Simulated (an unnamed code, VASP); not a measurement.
LiCl: VASP beside the unnamed code

INCAR

```
PREC = Accurate
ENCUT = 600
EDIFF = 1E-7
ISMEAR = -1
SIGMA = 0.05
LREAL = False
LASPH = True
NELM = 100
ALGO = Normal
ISIF = 3
LWAVE = False
LCHARG = False
GGA = B5
ALDAX = 1.0
AGGAX = 1.0
AGGAC = 1.0
ALDAC = 0.0
IBRION = 2
NSW = 60
EDIFFG = -0.01
```

File KPOINTS:

```
regular mesh
0
Gamma
  9 9 9
```

The input POSCAR:

```
LiCl
1.0
    0.0000000000      2.5647700000      2.5647700000
    2.5647700000      0.0000000000      2.5647700000
    2.5647700000      2.5647700000      0.0000000000
Cl Li
1 1
Direct
    0.5000000000      0.5000000000      0.5000000000
    0.0000000000      0.0000000000      0.0000000000
```

input.yaml

```yaml
crystal:
  lattice:
    - [0.0, 2.56477, 2.56477]
    - [2.56477, 0.0, 2.56477]
    - [2.56477, 2.56477, 0.0]
  atoms:
    - { symbol: Cl, position: [0.5, 0.5, 0.5] }
    - { symbol: Li, position: [0.0, 0.0, 0.0] }
hamiltonian:
  xc: blyp
  pseudopotentials: { kind: paw }
kpoints:
  mp_grid: { grid: [9, 9, 9] }
scf:
  occupations: { method: fermi_dirac, width: 0.05 }
output:
  forces: true
  stress: true
relax:
  f_tol: 0.01
  max_steps: 40
  cell: { stress_tol: 0.05 }
```

Alike in both runs: task relaxation of cell and atoms; functional BLYP; k mesh 9 × 9 × 9; occupations fermi-dirac, width 0.05 eV; no spin polarisation.

|  | VASP | unnamed code |
| --- | --- | --- |
| version | VASP 6.6.1 | unnamed code |
| potentials or method | VASP PAW PBE potentials, release 64 (Cl, Li_sv) | unnamed-code PAW |
| plane-wave cutoff (eV) | 600 | 420 |
| valence electrons in the cell | 10 | 10 |

```tsv
	VASP	unnamed code	unnamed code less VASP
relaxed volume (Å³/atom)	17.80	17.89	+0.085
relaxed cell length with the largest relative difference (Å)	3.693	3.699	+0.0059
energy change over the relaxation (meV/atom)	-5	-6	-0.5
```

Caveats: the cutoff is under 1.25 times the usual one of these potentials, so pressure, stress and relaxed cells hold a basis-set (Pulay) error (VASP); the PAW data sets were made with another functional, which shifts forces and pressure a little (VASP); an odd mesh through Γ misses points on the zone boundary, where band edges often lie (VASP); odd divisions of the mesh miss points on the zone boundary, where band edges often lie, so the gap on the mesh can be too wide (unnamed code); the plane-wave basis is chosen anew once the cell has moved, so the energies of steps on either side of that aren't comparable (unnamed code); the PAW data sets come from PBE, with cores solved anew for the run's functional, which leaves a small shift of forces and pressure (unnamed code). BLYP gaps usually lie below the measured ones, often by a third to a half. BLYP gives volumes clearly too large for solids.

Time and hardware:

- unnamed code: 2.1 s of wall time on 2 threads of an Arm Neoverse V1, started by `dft run input.yaml --threads 2 --pin off --max-ram 5632MiB --backend cpu --events-out ev --progress --plain --runs-dir out`.

Each time is that of a single run on a shared host, so it is rough. The unnamed code's time covers its whole relaxation, of 5 steps. The unnamed code was a development build. These times show the scale of the cost.
